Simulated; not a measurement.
# TiPbO3: stress in a strained cell

Aim: deform TiPbO3 (equal xx and yy strain of +3 %) and compute stress, forces and field gradients with LAPW, PAW and all-electron datasets made for the crystal.

Method: DFT PBEsol, scalar-relativistic.

### 1 The structure to begin with

Symmetry: P4mm, No. 99, tetragonal system. The conventional cell has a = 3.899 Å, b = 3.899 Å, c = 4.150 Å, α = 90.00°, β = 90.00°, γ = 90.00°. Around Ti (site symmetry 4mm) lie 5 O at 1.76 to 1.98 Å. Pb (site symmetry 4mm) is surrounded by 8 O at 2.52 to 2.80 Å. Around O (site symmetry 4mm) lie 1 Ti at 1.76 Å. O (site symmetry 2mm) has 2 Ti at 1.98 Å and 2 Pb at 2.52 Å as nearest neighbours.

Structure file:

```
CELL_PARAMETERS angstrom
3.89920 0.00000 0.00000
0.00000 3.89920 0.00000
0.00000 0.00000 4.14990
ATOMIC_POSITIONS crystal
Ti 0.50000 0.50000 0.53820
Pb 0.00000 0.00000 0.00000
O 0.50000 0.50000 0.11300
O 0.50000 0.00000 0.61500
O 0.00000 0.50000 0.61500
```

Atoms are numbered in the order of the input: Ti1, Pb2, O3, O4, O5.

### 2 After the deformation

Space group P4mm before, P4mm after.

### 3 LAPW, all electrons

File input.yaml:

```yaml
crystal:
  lattice:
    - [4.016176, 0.0, 0.0]
    - [0.0, 4.016176, 0.0]
    - [0.0, 0.0, 4.1499]
  atoms:
    - { symbol: Ti, position: [0.5, 0.5, 0.5382] }
    - { symbol: Pb, position: [0.0, 0.0, 0.0] }
    - { symbol: O, position: [0.5, 0.5, 0.113] }
    - { symbol: O, position: [0.5, 0.0, 0.615] }
    - { symbol: O, position: [0.0, 0.5, 0.615] }
kpoints:
  mp_grid: { grid: [9, 9, 8] }
  band_path:
    path:
      - [0.0, 0.0, 0.0]
      - [0.0, 0.5, 0.0]
      - [0.5, 0.5, 0.0]
      - [0.0, 0.0, 0.0]
      - [0.0, 0.0, 0.5]
      - [0.0, 0.5, 0.5]
      - [0.5, 0.5, 0.5]
      - [0.0, 0.0, 0.5]
      - [0.0, 0.5, 0.0]
    npoints: 5
scf:
  occupations: { method: fermi_dirac, width: 0.03 }
hamiltonian:
  xc: pbesol
  pseudopotentials: { kind: all_electron, lapw: { basis_error: 0.0005 } }
output:
  forces: true
  stress: true
  eigenvalues: true
```

On the command line:

```console
$ dft run input.yaml --threads 2 --pin off --max-ram 8192MiB --backend cpu --events-out ev --progress --plain --runs-dir out
```

The log of the run (excerpt; [...] marks lines left out):

```text
LAPW: plane waves up to 11.851 Å⁻¹, error target 5.0e-4 eV per atom; small_component_spin mean_spin; O in spheres of 0.824 Å, 8 of its electrons in bands, Dirac shells []; Ti in spheres of 0.941 Å, 20 of its electrons in bands, Dirac shells []; Pb in spheres of 1.069 Å, 52 of its [...]
Pseudopotentials: kind: all_electron
Pseudopotential: Ti, LAPW, valence charge 20, Koelling and Harmon's equation, gaussian nucleus
Pseudopotential: Pb, LAPW, valence charge 52, Koelling and Harmon's equation, gaussian nucleus
Pseudopotential: O, LAPW, valence charge 8, Koelling and Harmon's equation, gaussian nucleus
Functional definition: PBEsol
[...]
Crystal: 5 atoms, lattice volume = 66.937 Å³
Basis set: ecut = 535.1182744871941 eV, 1863 PW (Γ), exchange–correlation at level 2
Bands: 58, of which v1, the nominal top of the filled ones, is band 48 counted from 1 (47 counted from 0)
Symmetry: 8 space group operations
Space group: P4mm (ITA 99), of the structure as read, at distance tolerance 4.1e-5 Å
k-points: 75 of 648 (time reversal used)
[...]
SCF iter   1: F=—  HF=-597258.547775 eV  |F-HF|=—  |Δ(HF+E_count)|=         —  Δρ=1.44e-1  dr2=1.70e1  ethr=1.78e-2  ⟨swp⟩=2.0  Hψ=26746  notcnv=0
[...]
the basis was enlarged: its passes take 445.7 KiB over the memory plan, 2 of 2 planned eigensolver slots
[...]
SCF iter  12: F=-597252.171971 eV  HF=-597252.171971 eV  |F-HF|=2.42e-8  |Δ(HF+E_count)|=   6.40e-8  Δρ=3.93e-6  dr2=1.42e-8  ethr=1.33e-10  ⟨swp⟩=2.7  Hψ=12826  notcnv=0
[...]
NSCF: frozen V_eff on 41 k-points
SCF converged after 12 iterations
Free energy (F): -597252.171971 eV
[...]
E sigma→0 (E₀):  -597252.171971 eV
Fermi energy:    12.290953 eV
[...]
--- Forces (eV/Å), atoms counted from 1 ---
  atom   1  Ti     0.00000000     0.00000000     0.13616136
  atom   2  Pb    -0.00000000    -0.00000000    -0.41270722
  atom   3  O      0.00000000    -0.00000000     0.16268463
  atom   4  O      0.00000000     0.00000000     0.05690424
  atom   5  O     -0.00000000    -0.00000000     0.05690424
[...]
--- Stress (GPa, compression-positive) ---
      -11.540235      -0.000000      -0.000000
       -0.000000     -11.540235      -0.000000
       -0.000000      -0.000000      -6.081938
  P = ⅓ Tr σ = -9.7208 GPa (-97.208 kbar)
--- Band table (eV; the first three rows and the last of 75) ---
[...]
```

It took 4.6 min on 2 threads of Arm Neoverse V2, shared host; peak memory 1.2 GiB.

Result: pressure -9.72 GPa; gap 1.86 eV, indirect from X to Γ; largest force 0.413 eV/Å.

### 4 PAW on the default files

File input.yaml:

```yaml
crystal:
  lattice:
    - [4.016176, 0.0, 0.0]
    - [0.0, 4.016176, 0.0]
    - [0.0, 0.0, 4.1499]
  atoms:
    - { symbol: Ti, position: [0.5, 0.5, 0.5382] }
    - { symbol: Pb, position: [0.0, 0.0, 0.0] }
    - { symbol: O, position: [0.5, 0.5, 0.113] }
    - { symbol: O, position: [0.5, 0.0, 0.615] }
    - { symbol: O, position: [0.0, 0.5, 0.615] }
kpoints:
  mp_grid: { grid: [9, 9, 8] }
scf:
  occupations: { method: fermi_dirac, width: 0.03 }
hamiltonian:
  xc: pbesol
  pseudopotentials: { kind: paw }
output:
  forces: true
  stress: true
  eigenvalues: true
  efg: { contact_densities: true }
```

On the command line:

```console
$ dft run input.yaml --threads 2 --pin off --max-ram 8192MiB --backend cpu --events-out ev --progress --plain --runs-dir out
```

The log of the run:

```text
Pb: output.efg is read without spin–orbit coupling, which moves field gradients at and beside such atoms by some per cent and up to a factor of two; PAW files take it under magnetization.noncollinear and magnetization.spin_orbit
Engine: dft
Pseudopotentials: kind: paw
Pseudopotential: Ti, paw, valence charge 12, recommended cutoff 420 eV (normal)
Pseudopotential: Pb, paw, valence charge 14, recommended cutoff 420 eV (normal)
Pseudopotential: O, paw, valence charge 6, recommended cutoff 420 eV (normal)
Functional definition: PBEsol
  exchange = pbesol_x
  correlation = pbesol_c
Crystal: 5 atoms, lattice volume = 66.937 Å³
Basis set: ecut = 420 eV, 1325 PW (Γ), exchange–correlation on 54×54×60 points (8 copies of the dense FFT grid, shifted against one another)
Bands: 27, of which v1, the nominal top of the filled ones, is band 22 counted from 1 (21 counted from 0)
Symmetry: 8 space group operations
Space group: P4mm (ITA 99), of the structure as read, at distance tolerance 4.1e-5 Å
k-points: 75 of 648 (time reversal used)
Non-local potential: Ti, projectors of the file, l = 0: 3, l = 1: 2, l = 2: 3, l = 3: 1
Non-local potential: Pb, projectors of the file, l = 0: 2, l = 1: 2, l = 2: 2, l = 3: 2
Non-local potential: O, projectors of the file, l = 0: 2, l = 1: 2, l = 2: 1
PAW form: soft (Blöchl's): semilocal exchange-correlation on the pseudo side does not see the compensation charge
PAW frozen core: Ti, regenerated for the run's functional, and the local potential with it (the file was generated under x = pbe(κ = 0.804, μ = 0.2195149727645171), c = pbe(β = 0.06672455060314922))
PAW frozen core: Pb, regenerated for the run's functional, and the local potential with it (the file was generated under x = pbe(κ = 0.804, μ = 0.2195149727645171), c = pbe(β = 0.06672455060314922))
PAW frozen core: O, regenerated for the run's functional, and the local potential with it (the file was generated under x = pbe(κ = 0.804, μ = 0.2195149727645171), c = pbe(β = 0.06672455060314922))
PAW one-centre angular grid: Ti, 590 points (default); XC on 64 Gauss nodes
PAW one-centre angular grid: Pb, 590 points (default); XC on 64 Gauss nodes
PAW one-centre angular grid: O, 110 points (default); XC on 64 Gauss nodes
Initial density: superposition of atomic densities (neutral atoms: chi_scale 0, normalization atom), corrected by the library's trained network
Initial wavefunctions: pseudopotential atomic-orbital guess
Functional: x = pbesol(κ = 0.804, μ = 0.12345679012345678), c = pbesol(β = 0.046)
SCF iter   1: F=—  HF=-15915.459869 eV  |F-HF|=—  |Δ(HF+E_count)|=         —  Δρ=1.73e-2  dr2=1.75e-1  ethr=1.77e-3  ⟨swp⟩=6.7  Hψ=9775  notcnv=0
preconditioner: auto → Resta (q_TF=auto, 2.544 Å⁻¹)  ε∞=5.9  [insulator: Δε(μ)=1.847 eV  Ē_g=12.324 eV  σ=0.030 eV  W_gap=1.00  n_scr=18 (ndim 8)  ℏωp=27.2 eV  f_vac=0.000  D(μ)=0.00/eV (n_scr^D=0)  ε∞_Penn≈5.9]
SCF iter   2: F=—  HF=-15915.423110 eV  |F-HF|=—  |Δ(HF+E_count)|=   3.68e-2  Δρ=4.02e-3  dr2=1.23e-2  ethr=3.98e-4  ⟨swp⟩=2.3  Hψ=3379  notcnv=0  defer=75
SCF iter   3: F=—  HF=-15915.420973 eV  |F-HF|=—  |Δ(HF+E_count)|=   2.14e-3  Δρ=1.10e-3  dr2=6.19e-4  ethr=2.79e-5  ⟨swp⟩=2.0  Hψ=2797  notcnv=0
automatic band count: iteration 3 solves 26 bands in place of 27: the levels show a gap, and the empty bands left out lie too high to hold charge; the band table lists the bands solved (type scf.n_extra_bands for more)
SCF iter   4: F=—  HF=-15915.420931 eV  |F-HF|=—  |Δ(HF+E_count)|=   4.27e-5  Δρ=1.17e-4  dr2=7.73e-6  ethr=1.41e-6  ⟨swp⟩=2.1  Hψ=2658  notcnv=0
SCF iter   5: F=—  HF=-15915.420875 eV  |F-HF|=—  |Δ(HF+E_count)|=   5.56e-5  Δρ=4.08e-5  dr2=1.03e-6  ethr=1.76e-8  ⟨swp⟩=2.2  Hψ=3255  notcnv=0
SCF iter   6: F=-15915.420875 eV  HF=-15915.420875 eV  |F-HF|=1.72e-8  |Δ(HF+E_count)|=   2.28e-7  Δρ=1.08e-5  dr2=9.38e-8  ethr=2.27e-10  ⟨swp⟩=4.8  Hψ=9154  notcnv=0
SCF 1 converged in 6 iterations: F = -15915.420875 eV  dr2 = 9.38e-8
SCF converged after 6 iterations
Free energy (F): -15915.420875 eV
Harris-Foulkes:  -15915.420875 eV  (|F-HF|=1.72e-8)
Internal energy: -15915.420875 eV  (E = F + TS)
E sigma→0 (E₀):  -15915.420875 eV
Fermi energy:    10.033351 eV
--- Per-component energies (eV) ---
  E_band       = -215.946247
  E_kinetic    = 1077.056532
  E_local      = -2778.043499  (includes V_loc(G=0)·N_el)
  E_nonlocal   = 501.215853
  E_hartree    = 1060.481334
  E_xc         = -534.830143
  E_vxc        = -535.172330  (∫ρ·V_xc dr)
  E_paw        = -11728.294663  (= ΣΔE_a)
  E_vpaw       = -601.978037  (= ΣTr[D̂ρ^β])
  E_aug_tail   = 0.007363  (compensation charges beyond the density's cutoff)
  E_ewald      = -3513.321019
  E_core_change = 0.307365  (= ΣΔE_core)
  E_smearing   = -0.000000  (= −TS)
  E_closure    = -0.000000  (closes the sum)
  Σ components = -15915.420875   (vs F -15915.420875, Δ=0.00e0)
--- Forces (eV/Å), atoms counted from 1 ---
  atom   1  Ti     0.00000000     0.00000000     0.14811280
  atom   2  Pb    -0.00000000     0.00000000    -0.41507785
  atom   3  O      0.00000000     0.00000000     0.15225143
  atom   4  O      0.00000000    -0.00000000     0.05736420
  atom   5  O      0.00000000    -0.00000000     0.05736420
  max |Σ_I F_I| component: 1.48e-5 eV/Å
--- Stress (GPa, compression-positive) ---
      -11.561226      -0.000000      -0.000000
       -0.000000     -11.561226      -0.000000
       -0.000000      -0.000000      -6.054167
  P = ⅓ Tr σ = -9.7255 GPa (-97.255 kbar)
--- PAW observables at the nuclei: V_zz in 10²¹ V/m², potentials from the cell's mean, atoms counted from 1 ---
  atom   1  Ti V_zz =    -0.830117   η = 0.0000   by run symmetry: allowed
            electrostatic potential = -2528.966787 V   contact ρ = 56644.935738 e/Å³
  atom   2  Pb V_zz =    -4.305390   η = 0.0000   by run symmetry: allowed
            electrostatic potential = -17479.547776 V   contact ρ = 16512065.358923 e/Å³
  atom   3  O  V_zz =    -0.992916   η = 0.0000   by run symmetry: allowed
            electrostatic potential = -626.246404 V   contact ρ = 2145.782401 e/Å³
  atom   4  O  V_zz =    -1.682678   η = 0.9228   by run symmetry: allowed
            electrostatic potential = -626.311054 V   contact ρ = 2144.698706 e/Å³
  atom   5  O  V_zz =    -1.682678   η = 0.9228   by run symmetry: allowed
            electrostatic potential = -626.311054 V   contact ρ = 2144.698706 e/Å³
--- Band table (eV; the first three rows and the last of 75) ---
  k-point 0: bands = ["-47.2646", "-23.7282", "-23.5844", "-23.5844", "-8.3312", "-7.3920", "-7.2707", "-6.1709", "-6.1709", "-6.1511", "-6.0935", "-5.9044", "3.1806", "5.5522", "5.5522", "6.0700", "7.2068", "7.2068", "7.6193", "7.7325", "8.0553", "8.0553", "11.0158", "12.0258", "12.0258", "13.1162"]
  k-point 1: bands = ["-47.2645", "-23.7329", "-23.5842", "-23.5842", "-8.2794", "-7.3782", "-7.2599", "-6.1744", "-6.1744", "-6.1508", "-6.0900", "-5.9204", "2.9798", "5.5676", "5.5676", "6.1627", "7.1440", "7.1440", "7.5470", "7.7035", "8.0825", "8.0825", "11.0165", "12.1529", "12.1529", "13.1184"]
  k-point 2: bands = ["-47.2644", "-23.7443", "-23.5838", "-23.5838", "-8.1489", "-7.3433", "-7.2368", "-6.1829", "-6.1829", "-6.1501", "-6.0818", "-5.9604", "2.5841", "5.6005", "5.6005", "5.9557", "7.0186", "7.0186", "7.6346", "7.8554", "8.1356", "8.1356", "11.0184", "12.4601", "12.4601", "13.1235"]
  k-point 74: bands = ["-47.2625", "-23.7557", "-23.6255", "-23.6255", "-7.3963", "-7.3790", "-7.2582", "-6.1240", "-6.1201", "-5.9334", "-5.7694", "-5.7584", "2.5659", "4.3746", "4.4374", "4.6269", "5.4206", "5.5088", "5.5516", "8.6576", "8.6795", "8.8028", "12.6522", "12.6866", "12.7388", "15.3446"]
```

It took 8.6 s on 2 threads of Arm Neoverse V2, shared host; peak memory 0.44 GiB.

Read from it: pressure -9.73 GPa; gap on the k mesh 1.95 eV; largest force 0.415 eV/Å; Vzz Ti1 -0.83 (η = 0.00), Pb2 -4.31 (η = 0.00), O3 -0.99 (η = 0.00), O4 -1.68 (η = 0.92) (10²¹ V/m²).

(Part 1 of 2 ends here.)
